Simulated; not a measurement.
# CsI (Pm-3m): notebook

Aim: see how the results for CsI move with the level of theory and the settings. Levels: r2SCAN, PBEsol, LDA. Tasks: band structure, elastic constants, Born charges and dielectric tensor.

Everything below comes from runs of the program. Logs are shortened: lines on timing, memory, paths and dates and some standing lists are left out, and cuts for length are marked.

### Step 1. The crystal as given

Symmetry: Pm-3m, No. 221, cubic system. Conventional cell: a = 4.567 Å, b = 4.567 Å, c = 4.567 Å, α = 90.00°, β = 90.00°, γ = 90.00°. Around Cs (site symmetry m-3m) lie 8 I at 3.95 Å. Around I (site symmetry m-3m) lie 8 Cs at 3.95 Å.

### Step 2. Band structure, r2SCAN

input.yaml

```yaml
crystal:
  lattice:
    - [4.5667, 0.0, 0.0]
    - [0.0, 4.5667, 0.0]
    - [0.0, 0.0, 4.5667]
  atoms:
    - { symbol: Cs, position: [0.0, 0.0, 0.0] }
    - { symbol: I, position: [0.5, 0.5, 0.5] }
hamiltonian:
  xc: r2scan
  pseudopotentials: { kind: paw }
kpoints:
  mp_grid: { grid: [6, 6, 6] }
  band_path:
    path:
      - [[0.0, 0.0, 0.0], [0.0, 0.5, 0.0], [0.5, 0.5, 0.0], [0.0, 0.0, 0.0], [0.5, 0.5, 0.5], [0.0, 0.5, 0.0]]
      - [[0.5, 0.5, 0.0], [0.5, 0.5, 0.5]]
    npoints: 14
scf:
  occupations: { method: fermi_dirac, width: 0.05 }
  n_extra_bands: 6
output:
  forces: true
  stress: true
  eigenvalues: true
  fatbands: true
  write_density: true
  write_potential: true
  elf: true
  volumetric_format: npy
```

Potentials or basis: built-in PAW.

Command:

```
$ dft run input.yaml --threads 2 --pin off --max-ram 5632MiB --backend cpu --events-out ev --progress --plain --runs-dir out
```

Log:

```text
Warning: RAYON_NUM_THREADS=2 ignored (pool sized by the plan → 2); use --threads N
scf.n_extra_bands = 6 over 13 filled bands (N_el = 26.0): the run solves 19 bands
Engine: dft, x86_64-unknown-linux-gnu
Pseudopotentials: kind: paw
Pseudopotential: Cs, paw, valence charge 9, recommended cutoff 500 eV (meta_gga), Cs.paw
Pseudopotential: I, paw, valence charge 17, recommended cutoff 500 eV (meta_gga), I.paw
Functional definition: r2SCAN
  parameter k0 = 0.174
  parameter k1 = 0.065
  parameter a1 = 4.9479
  exchange = r2scan_x(k0 = k0, k1 = k1, a1 = a1)
  correlation = r2scan_c
Crystal: 2 atoms, lattice volume = 95.237 Å³
Basis set: ecut = 500 eV, 2469 PW (Γ), exchange–correlation on 144×144×144 points (64 copies of the dense FFT grid, shifted against one another)
Bands: 19, of which v1, the nominal top of the filled ones, is band 13 counted from 1 (12 counted from 0)
Symmetry: 48 space group operations
Space group: Pm-3m (ITA 221), of the structure as read, at distance tolerance 4.6e-5 Å
k-points: 20 of 216
Non-local potential: Cs, projectors of the file, l = 0: 3, l = 1: 2, l = 2: 2, l = 3: 2
Non-local potential: I, projectors of the file, l = 0: 2, l = 1: 2, l = 2: 2, l = 3: 2
PAW form: soft (Blöchl's): semilocal exchange-correlation on the pseudo side does not see the compensation charge
PAW frozen core: Cs, regenerated for the run's functional (the file was generated under x = pbe(κ = 0.804, μ = 0.2195149727645171), c = pbe(β = 0.06672455060314922))
PAW frozen core: I, regenerated for the run's functional (the file was generated under x = pbe(κ = 0.804, μ = 0.2195149727645171), c = pbe(β = 0.06672455060314922))
PAW one-centre angular grid: Cs, 302 points (default); XC on 160 Gauss nodes
PAW one-centre angular grid: I, 590 points (default); XC on 160 Gauss nodes
Initial density: superposition of atomic densities (neutral atoms: chi_scale 0, normalization atom), corrected by the library's trained network
Initial wavefunctions: pseudopotential atomic-orbital guess
Functional: x = r2scan, c = r2scan; τ floored in thin density (d = 2e-4 eV/Å³)
SCF iter   1: F=—  HF=-13217.492539 eV  |F-HF|=—  |Δ(HF+E_count)|=         —  Δρ=2.51e-3  dr2=6.62e-3  dr2_τ=6.72e-4  ethr=1.77e-3  ⟨swp⟩=8.2  Hψ=2241  notcnv=0
preconditioner: auto → Resta (q_TF=auto, 2.197 Å⁻¹)  ε∞=2.4  [insulator: Δε(μ)=4.658 eV  Ē_g=12.219 eV  σ=0.050 eV  W_gap=1.00  n_scr=18 (ndim 8)  ℏωp=14.2 eV  f_vac=0.023  D(μ)=0.00/eV (n_scr^D=0)  ε∞_Penn≈2.4]
SCF iter   2: F=—  HF=-13217.505110 eV  |F-HF|=—  |Δ(HF+E_count)|=   1.26e-2  Δρ=1.18e-3  dr2=1.55e-3  dr2_τ=7.50e-5  ethr=2.55e-5  ⟨swp⟩=2.2  Hψ=795  notcnv=0  defer=33
SCF iter   3: F=—  HF=-13217.504752 eV  |F-HF|=—  |Δ(HF+E_count)|=   3.58e-4  Δρ=2.37e-4  dr2=4.12e-5  dr2_τ=6.82e-6  ethr=5.95e-6  ⟨swp⟩=3.0  Hψ=697  notcnv=0  defer=33
SCF iter   4: F=—  HF=-13217.504791 eV  |F-HF|=—  |Δ(HF+E_count)|=   3.85e-5  Δρ=5.25e-5  dr2=2.79e-6  dr2_τ=7.28e-8  ethr=1.58e-7  ⟨swp⟩=2.0  Hψ=507  notcnv=0  defer=33
iter 5 did not close the SCF: its close was put off for the readings that it lacked (scf_convergence_deferred on its scf_iter line)
SCF iter   5: F=-13217.504793 eV  HF=-13217.504793 eV  |F-HF|=3.74e-8  |Δ(HF+E_count)|=   2.37e-6  Δρ=8.33e-6  dr2=8.66e-8  dr2_τ=1.97e-9  ethr=1.07e-8  ⟨swp⟩=2.0  Hψ=498  notcnv=0  defer=33
SCF iter   6: F=-13217.504793 eV  HF=-13217.504793 eV  |F-HF|=2.35e-10  |Δ(HF+E_count)|=   7.52e-8  Δρ=1.80e-6  dr2=5.37e-9  dr2_τ=1.52e-10  ethr=3.33e-10  ⟨swp⟩=13.3  Hψ=2892  notcnv=0
SCF 1 converged in 6 iterations: F = -13217.504793 eV  dr2 = 5.37e-9
NSCF: frozen V_eff on 86 k-points
SCF converged after 6 iterations
Free energy (F): -13217.504793 eV
Harris-Foulkes:  -13217.504793 eV  (|F-HF|=2.35e-10)
Internal energy: -13217.504793 eV  (E = F + TS)
E sigma→0 (E₀):  -13217.504793 eV
Fermi energy:    6.020554 eV
--- Per-component energies (eV) ---
  E_band       = -453.606820
  E_kinetic    = 331.641903
  E_local      = -2446.668652  (includes V_loc(G=0)·N_el)
  E_nonlocal   = -60.798889
  E_hartree    = 1217.266243
  E_xc         = -284.299945
  E_vxc        = -278.461352  (∫ρ·V_xc dr)
  E_paw        = -9932.778245  (= ΣΔE_a)
  E_vpaw       = -448.728507  (= ΣTr[D̂ρ^β])
  E_aug_tail   = -0.000032  (compensation charges beyond the density's cutoff)
  E_vtau       = 14.872037  (kinetic-family band-sum trace: ∫τ·v_τ [+ j·A + Jᵃ·Aᵃ] dr)
  E_ewald      = -2041.990108
  E_core_change = 0.122932  (= ΣΔE_core)
  E_smearing   = -0.000000  (= −TS)
  E_closure    = -0.000000  (closes the sum)
  Σ components = -13217.504793   (vs F -13217.504793, Δ=0.00e0)
--- Forces (eV/Å), atoms counted from 1 ---
  atom   1  Cs    -0.00000000     0.00000000     0.00000000
  atom   2  I      0.00000000    -0.00000000     0.00000000
  max |Σ_I F_I| component: 2.37e-29 eV/Å
--- Stress (GPa, compression-positive) ---
        0.377994      -0.000000       0.000000
        0.000000       0.377994       0.000000
        0.000000       0.000000       0.377994
  P = ⅓ Tr σ = 0.3780 GPa (3.780 kbar)
--- Band table (eV; the first three rows and the last of 20) ---
  k-point 0: bands = ["-40.0539", "-40.0539", "-40.0539", "-40.0518", "-40.0518", "-17.2600", "-7.2783", "-3.6027", "-3.6027", "-3.6027", "3.5909", "3.5909", "3.5909", "8.2940", "8.3021", "8.3021", "12.1053", "12.1053", "12.1053"]
  k-point 1: bands = ["-40.0539", "-40.0539", "-40.0539", "-40.0518", "-40.0517", "-17.2535", "-7.2812", "-3.6390", "-3.5867", "-3.5867", "3.1372", "3.5553", "3.5553", "8.4717", "8.7791", "9.0053", "12.0082", "12.0082", "12.2347"]
  k-point 2: bands = ["-40.0539", "-40.0539", "-40.0539", "-40.0518", "-40.0516", "-17.2404", "-7.2896", "-3.6993", "-3.5544", "-3.5544", "2.4295", "3.4819", "3.4819", "8.9392", "9.9715", "10.3360", "11.7069", "12.0371", "12.0371"]
  k-point 19: bands = ["-40.0539", "-40.0539", "-40.0539", "-40.0515", "-40.0515", "-17.1885", "-6.9844", "-3.8538", "-3.8538", "-3.8538", "2.3655", "2.3655", "2.3655", "11.4348", "11.4348", "11.4348", "12.2248", "12.2248", "12.2248"]
```

Run time: 14 s. Hardware: 2 threads of Intel Xeon at 2.50GHz (Skylake/Cascade Lake), shared host; peak memory 0.61 GiB.

What came out:

- Free energy: -13217.5048 eV
- Pressure: 0.4 GPa
- Band gap on the k mesh: 4.62 eV, indirect (least direct gap 4.70 eV)
- Band gap along the path: 4.62 eV, indirect (least direct gap 4.70 eV)

Levels at the corners of the path, in eV from the valence-band top:
| point | band 11 | band 12 | band 13 | band 14 | band 15 | band 16 |
| --- | --- | --- | --- | --- | --- | --- |
| Γ | -0.09 | -0.09 | -0.09 | 4.62 | 4.63 | 4.63 |
| X | -1.54 | -0.23 | -0.23 | 5.67 | 7.16 | 7.27 |
| M | -0.87 | -0.87 | 0.00 | 4.77 | 5.53 | 6.69 |
| Γ | -0.09 | -0.09 | -0.09 | 4.62 | 4.63 | 4.63 |
| R | -1.31 | -1.31 | -1.31 | 7.76 | 7.76 | 7.76 |
| X | -1.54 | -0.23 | -0.23 | 5.67 | 7.16 | 7.27 |
| M | -0.87 | -0.87 | 0.00 | 4.77 | 5.53 | 6.69 |
| R | -1.31 | -1.31 | -1.31 | 7.76 | 7.76 | 7.76 |

Caveat: spin-orbit coupling is left out, which moves the levels of the heavy elements; the PAW data sets come from PBE, with cores solved anew for the run's functional, which leaves a small shift of forces and pressure. r2SCAN opens gaps a little over a GGA but as a rule still falls short of measured ones.

### Step 3. Band structure, r2SCAN, spin-orbit coupling, no magnetisation

Edit input.yaml of step 2 so:

```diff
@@ -10,5 +10,8 @@
   xc: r2scan
-  pseudopotentials: { kind: paw }
+  pseudopotentials: { kind: paw_fr }
+magnetization:
+  noncollinear: true
+  spin_orbit: true
 kpoints:
-  mp_grid: { grid: [6, 6, 6] }
+  mp_grid: { grid: [5, 5, 5] }
   band_path:
@@ -26,5 +29 @@
   fatbands: true
-  write_density: true
-  write_potential: true
-  elf: true
-  volumetric_format: npy
```

Potentials or basis: built-in PAW.

Command:

```
$ dft run input.yaml --threads 2 --pin off --max-ram 5632MiB --backend cpu --events-out ev --progress --plain --runs-dir out
```

Log:

```text
Warning: RAYON_NUM_THREADS=2 ignored (pool sized by the plan → 2); use --threads N
scf.n_extra_bands = 6 over 26 filled bands (N_el = 26.0): the run solves 32 bands
[... 1 set-up line as earlier in the session ...]
Pseudopotentials: kind: paw_fr
Pseudopotential: Cs, paw_fr, valence charge 9, recommended cutoff 500 eV (meta_gga), Cs.paw#standard-fr
Pseudopotential: I, paw_fr, valence charge 17, recommended cutoff 500 eV (meta_gga), I.paw#standard-fr
[... 6 set-up lines as earlier in the session ...]
non-collinear run that drives no moment, with spin-orbit: no starting moment large enough to seed its density (crystal.atoms[].spin), no starting occupations that ask for one, no magnetisation constraint and no magnetic field, so the semilocal B_xc is pinned to zero
Crystal: 2 atoms, lattice volume = 95.237 Å³
Basis set: ecut = 500 eV, 2469 PW (Γ), exchange–correlation on 144×144×144 points (64 copies of the dense FFT grid, shifted against one another)
Bands: 32, of which v1, the nominal top of the filled ones, is band 26 counted from 1 (25 counted from 0)
Symmetry: 48 space group operations + 48 with time reversal
Magnetic group: BNS 221.93 (UNI 1595), of the structure as read, at distance tolerance 4.6e-5 Å
k-points: 10 of 125
Projection manifold: j_resolved (fully-relativistic pseudo-atomic orbitals)
Non-local potential: Cs, projectors of the file, l = 0: 3, l = 1: 4, l = 2: 4, l = 3: 4
Non-local potential: I, projectors of the file, l = 0: 2, l = 1: 4, l = 2: 4, l = 3: 4
[... 4 set-up lines as earlier in the session ...]
PAW one-centre angular grid: I, 590 points (default); XC on 283 of its mesh's 2799 points in the sphere
Initial density: superposition of atomic densities (chi_scale 0.1, normalization cell, long waves kept (reshape's long-wave potential 0.00 eV rms))
[... 2 set-up lines as earlier in the session ...]
SCF iter   1: F=—  HF=-13193.604440 eV  |F-HF|=—  |Δ(HF+E_count)|=         —  Δρ=3.26e-2  dr2=2.43e0  dr2_τ=1.58e-3  dr2_m=0.00e0 (ungated)  ethr=3.10e-3  |M|=0.00e0 ∫|m|=0.00e0 μB  |m|>n=0.0e0 m-floor=0.0e0 τ_xc=0.0e0  β_m=0.30  ⟨swp⟩=11.1  Hψ=1083  notcnv=0
preconditioner: auto → Resta (q_TF=auto, 2.197 Å⁻¹)  ε∞=2.7  [insulator: Δε(μ)=2.785 eV  Ē_g=10.850 eV  σ=0.050 eV  W_gap=1.00  n_scr=18 (ndim 8)  ℏωp=14.2 eV  f_vac=0.000  D(μ)=0.00/eV (n_scr^D=0)  ε∞_Penn≈2.7]
spin=Noncollinear: Resta preconditioning applied to the charge; magnetization (m_x, m_y, m_z) channels mix plain (no charge-response kernel on spin).
SCF iter   2: F=—  HF=-13192.999853 eV  |F-HF|=—  |Δ(HF+E_count)|=   6.05e-1  Δρ=2.02e-2  dr2=9.34e-1  dr2_τ=4.84e-4  dr2_m=0.00e0 (ungated)  ethr=3.10e-3  |M|=0.00e0 ∫|m|=0.00e0 μB  |m|>n=0.0e0 m-floor=0.0e0 τ_xc=0.0e0  β_m=0.53  ⟨swp⟩=3.3  Hψ=300  notcnv=0  defer=18
SCF iter   3: F=—  HF=-13192.648922 eV  |F-HF|=—  |Δ(HF+E_count)|=   3.51e-1  Δρ=3.32e-3  dr2=1.84e-2  dr2_τ=5.70e-5  dr2_m=0.00e0 (ungated)  ethr=3.10e-3  |M|=0.00e0 ∫|m|=0.00e0 μB  |m|>n=0.0e0 m-floor=0.0e0 τ_xc=0.0e0  β_m=0.73  ⟨swp⟩=4.8  Hψ=356  notcnv=0  defer=18
SCF iter   4: F=—  HF=-13192.650574 eV  |F-HF|=—  |Δ(HF+E_count)|=   1.65e-3  Δρ=1.04e-3  dr2=1.50e-3  dr2_τ=8.10e-6  dr2_m=0.00e0 (ungated)  ethr=7.08e-5  |M|=0.00e0 ∫|m|=0.00e0 μB  |m|>n=0.0e0 m-floor=0.0e0 τ_xc=0.0e0  β_m=0.86  ⟨swp⟩=3.9  Hψ=339  notcnv=0  defer=18
SCF iter   5: F=—  HF=-13192.651053 eV  |F-HF|=—  |Δ(HF+E_count)|=   4.79e-4  Δρ=2.22e-4  dr2=5.37e-5  dr2_τ=1.18e-6  dr2_m=0.00e0 (ungated)  ethr=5.76e-6  |M|=0.00e0 ∫|m|=0.00e0 μB  |m|>n=0.0e0 m-floor=0.0e0 τ_xc=0.0e0  β_m=0.84  ⟨swp⟩=2.1  Hψ=263  notcnv=0  defer=18
SCF iter   6: F=—  HF=-13192.651100 eV  |F-HF|=—  |Δ(HF+E_count)|=   4.66e-5  Δρ=5.25e-5  dr2=2.56e-6  dr2_τ=2.23e-8  dr2_m=0.00e0 (ungated)  ethr=2.06e-7  |M|=0.00e0 ∫|m|=0.00e0 μB  |m|>n=0.0e0 m-floor=0.0e0 τ_xc=0.0e0  β_m=0.92  ⟨swp⟩=2.0  Hψ=281  notcnv=0  defer=18
SCF iter   7: F=-13192.651105 eV  HF=-13192.651105 eV  |F-HF|=3.62e-8  |Δ(HF+E_count)|=   4.62e-6  Δρ=6.92e-6  dr2=3.72e-8  dr2_τ=1.46e-9  dr2_m=0.00e0 (ungated)  ethr=3.85e-10  |M|=0.00e0 ∫|m|=0.00e0 μB  |m|>n=0.0e0 m-floor=0.0e0 τ_xc=0.0e0  ⟨swp⟩=13.7  Hψ=1049  notcnv=0
SCF 1 converged in 7 iterations: F = -13192.651105 eV  dr2 = 3.72e-8
NSCF: frozen V_eff on 86 k-points
SCF converged after 7 iterations
Magnetization: |M| = 0.0000 μB,  M = (+0.0000, +0.0000, +0.0000) μB
Absolute magnetization: 0.0000 μB (∫|m|)
  site 0: m = (+0.0000, +0.0000, +0.0000) μB, |m| = 0.0000 μB  (R = 1.63 Å)
  site 1: m = (+0.0000, +0.0000, +0.0000) μB, |m| = 0.0000 μB  (R = 1.63 Å)
Free energy (F): -13192.651105 eV
Harris-Foulkes:  -13192.651105 eV  (|F-HF|=3.62e-8)
Internal energy: -13192.651105 eV  (E = F + TS)
E sigma→0 (E₀):  -13192.651105 eV
Fermi energy:    6.121316 eV
--- Per-component energies (eV) ---
  E_band       = -453.408050
  E_kinetic    = 332.025809
  E_local      = -2447.902344  (includes V_loc(G=0)·N_el)
  E_nonlocal   = -60.016853
  E_hartree    = 1217.821213
  E_xc         = -284.379240
  E_vxc        = -278.526982  (∫ρ·V_xc dr)
  E_paw        = -9908.344855  (= ΣΔE_a)
  E_vpaw       = -449.512098  (= ΣTr[D̂ρ^β])
  E_aug_tail   = -0.000033  (compensation charges beyond the density's cutoff)
  E_vtau       = 14.888332  (kinetic-family band-sum trace: ∫τ·v_τ [+ j·A + Jᵃ·Aᵃ] dr)
  E_ewald      = -2041.990108
  E_core_change = 0.135307  (= ΣΔE_core)
  E_smearing   = -0.000000  (= −TS)
  E_closure    = -0.000000  (closes the sum)
  Σ components = -13192.651105   (vs F -13192.651105, Δ=0.00e0)
--- Forces (eV/Å), atoms counted from 1 ---
  atom   1  Cs    -0.00000000    -0.00000000     0.00000000
  atom   2  I     -0.00000000    -0.00000000     0.00000000
  max |Σ_I F_I| component: 3.42e-30 eV/Å
--- Stress (GPa, compression-positive) ---
        0.383240       0.000000       0.000000
        0.000000       0.383240       0.000000
        0.000000       0.000000       0.383240
  P = ⅓ Tr σ = 0.3832 GPa (3.832 kbar)
--- Band table (eV; the first three rows and the last of 10) ---
  k-point 0: bands = ["-41.0305", "-41.0305", "-41.0305", "-41.0305", "-39.3195", "-39.3195", "-39.3182", "-39.3182", "-39.3182", "-39.3182", "-17.2321", "-17.2321", "-7.2608", "-7.2608", "-4.7215", "-4.7215", "-3.1046", "-3.1046", "-3.1046", "-3.1046", "2.8763", "2.8763", "3.9161", "3.9161", "3.9161", "3.9161", "8.2960", "8.2960", "8.3006", "8.3006", "8.3006", "8.3006"]
  k-point 1: bands = ["-41.0305", "-41.0305", "-41.0305", "-41.0305", "-39.3195", "-39.3195", "-39.3182", "-39.3182", "-39.3182", "-39.3182", "-17.2230", "-17.2230", "-7.2671", "-7.2671", "-4.7177", "-4.7177", "-3.1362", "-3.1362", "-3.0795", "-3.0795", "2.6178", "2.6178", "3.5249", "3.5249", "3.8573", "3.8573", "8.5431", "8.5431", "8.9774", "8.9774", "9.2634", "9.2634"]
  k-point 2: bands = ["-41.0305", "-41.0305", "-41.0305", "-41.0305", "-39.3195", "-39.3195", "-39.3182", "-39.3182", "-39.3181", "-39.3181", "-17.2082", "-17.2082", "-7.2811", "-7.2811", "-4.7079", "-4.7079", "-3.1735", "-3.1735", "-3.0381", "-3.0381", "2.0746", "2.0746", "3.2543", "3.2543", "3.7586", "3.7586", "9.1590", "9.1590", "10.4554", "10.4554", "10.7640", "10.7640"]
  k-point 9: bands = ["-41.0305", "-41.0305", "-41.0305", "-41.0305", "-39.3196", "-39.3196", "-39.3180", "-39.3180", "-39.3180", "-39.3180", "-17.1666", "-17.1666", "-7.0023", "-7.0023", "-4.9133", "-4.9133", "-3.3717", "-3.3717", "-3.3597", "-3.3597", "1.9875", "1.9875", "2.7295", "2.7295", "2.8097", "2.8097", "10.3609", "10.3609", "10.8706", "10.8706", "11.0730", "11.0730"]
```

Run time: 79 s. Hardware: 2 threads of Intel Xeon at 2.50GHz (Skylake/Cascade Lake), shared host; peak memory 0.84 GiB.

Results:

```
Free energy             : -13192.6511 eV
Pressure                : 0.4 GPa
Band gap on the k mesh  : 4.38 eV, direct
Band gap along the path : 4.38 eV, direct
```

Levels at the corners of the path, in eV from the valence-band top:
| point | band 22 | band 23 | band 24 | band 25 | band 26 | band 27 | band 28 | band 29 | band 30 | band 31 |
| --- | --- | --- | --- | --- | --- | --- | --- | --- | --- | --- |
| Γ | -1.04 | 0.00 | 0.00 | 0.00 | 0.00 | 4.38 | 4.38 | 4.38 | 4.38 | 4.38 |
| X | -1.94 | -0.69 | -0.69 | -0.17 | -0.17 | 5.43 | 5.43 | 6.91 | 6.91 | 7.03 |
| M | -1.51 | -0.90 | -0.90 | -0.12 | -0.12 | 4.53 | 4.53 | 5.29 | 5.29 | 6.44 |
| Γ | -1.04 | 0.00 | 0.00 | 0.00 | 0.00 | 4.38 | 4.38 | 4.38 | 4.38 | 4.38 |
| R | -2.08 | -1.32 | -1.32 | -1.32 | -1.32 | 7.23 | 7.23 | 7.65 | 7.65 | 7.65 |
| X | -1.94 | -0.69 | -0.69 | -0.17 | -0.17 | 5.43 | 5.43 | 6.91 | 6.91 | 7.03 |
| M | -1.51 | -0.90 | -0.90 | -0.12 | -0.12 | 4.53 | 4.53 | 5.29 | 5.29 | 6.44 |
| R | -2.08 | -1.32 | -1.32 | -1.32 | -1.32 | 7.23 | 7.23 | 7.65 | 7.65 | 7.65 |

Caveat: the PAW data sets come from PBE, with cores solved anew for the run's functional, which leaves a small shift of forces and pressure. r2SCAN opens gaps a little over a GGA but as a rule still falls short of measured ones.

### Step 4. Elastic constants, PBEsol

input.yaml

```yaml
crystal:
  lattice:
    - [4.5667, 0.0, 0.0]
    - [0.0, 4.5667, 0.0]
    - [0.0, 0.0, 4.5667]
  atoms:
    - { symbol: Cs, position: [0.0, 0.0, 0.0] }
    - { symbol: I, position: [0.5, 0.5, 0.5] }
hamiltonian:
  xc: pbesol
  pseudopotentials: { kind: paw }
kpoints:
  mp_grid: { grid: [5, 5, 5] }
scf:
  occupations: { method: fixed }
output:
  forces: true
  stress: true
elastic:
  mode: relaxed_ion
  stencil: two_point
```

Command:

```
$ dft run input.yaml --threads 2 --pin off --max-ram 5632MiB --backend cpu --events-out ev --progress --plain --runs-dir out
```

It took 11 s on 2 threads of Intel Xeon at 2.50GHz (Skylake/Cascade Lake), shared host; peak memory 0.42 GiB.

It converged, with:

```
Free energy                     : -13021.1670 eV
Pressure                        : -0.5 GPa
Band gap on the k mesh          : 3.76 eV, indirect (least direct gap 3.80 eV)
Elastic constants C11, C12, C44 : 22, 4, 5 GPa
Voigt bulk modulus              : 10 GPa
```

Levels at points of the mesh, in eV from the valence-band top:
| k point | band 9 | band 10 | band 11 | band 12 | band 13 | band 14 | band 15 | band 16 | band 17 |
| --- | --- | --- | --- | --- | --- | --- | --- | --- | --- |
| (0.00, 0.00, 0.00) | -6.98 | -6.98 | -0.04 | -0.04 | -0.04 | 3.76 | 4.14 | 4.14 | 7.81 |

Elastic tensor in Voigt notation (GPa, in the Cartesian axes of the cell as first typed):
```
22  4  4  0  0  0
 4 22  4  0  0  0
 4  4 22  0  0  0
 0  0  0  5  0  0
 0  0  0  0  5  0
 0  0  0  0  0  5
```

Caveat: odd divisions of the mesh miss points on the zone boundary, where band edges often lie, so the gap on the mesh can be too wide; spin-orbit coupling is left out, which moves the levels of the heavy elements; the PAW data sets come from PBE, with cores solved anew for the run's functional, which leaves a small shift of forces and pressure. A hybrid or GW would open this gap; PBEsol tends to underestimate it.

(Part 1 of 2 ends here.)
